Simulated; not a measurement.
**How the vibrations of ScPt$_{3}$ change with volume**

These are results of an electronic-structure code, DFT PBEsol, scalar-relativistic, plane waves, PAW, not measurements. Cutoff 420 eV, 10×10×10 k-points (Γ-centred), Fermi-Dirac smearing of 0.15 eV. No spin polarisation. Phonons by linear response, acoustic sum rule imposed.

Relaxed structure:
```xyz
4
Lattice="3.9537 0.0000 0.0000 0.0000 3.9537 0.0000 0.0000 0.0000 3.9537" Properties=species:S:1:pos:R:3 pbc="T T T"
Sc    0.0000    0.0000    0.0000
Pt    0.0000    1.9768    1.9768
Pt    1.9768    0.0000    1.9768
Pt    1.9768    1.9768    0.0000
```

In a metal, frequencies depend on the k mesh and the smearing, soft modes most. Spin–orbit coupling is left out, which can shift energies with elements as heavy as these.

Cells at 0.98 and 1.02 times the equilibrium volume were relaxed in shape and atoms as far as symmetry leaves them free; γ = −d ln ν / d ln V, modes matched by rank.

(1) Give the optical frequencies at Γ (cm⁻¹) at the three volumes and the mode Grüneisen parameters.

(2) What pressures hold the two strained cells, and what bulk modulus follows?

Results:

(1)
| 0.98 V | V | 1.02 V | γ | degeneracy |
| --- | --- | --- | --- | --- |
| 131 | 125 | 120 | 2.34 | 3 |
| 169 | 161 | 153 | 2.51 | 3 |
| 245 | 233 | 222 | 2.47 | 3 |

(2) 4.80 GPa at 0.98 V and -4.26 GPa at 1.02 V, so B = −dP/d ln V ≈ 226 GPa.

Wall time of the runs, where recorded: PBEsol single point (2 runs, 4 atoms), 6.6 to 11 s each; PBEsol cell relaxation (4 atoms), 32 s; PBEsol phonon run (3 runs), 3.9 to 4.6 min each. They ran on one thread of Arm Neoverse V1. This isn't a like-for-like benchmark. The hosts were shared, and the program was a development build.
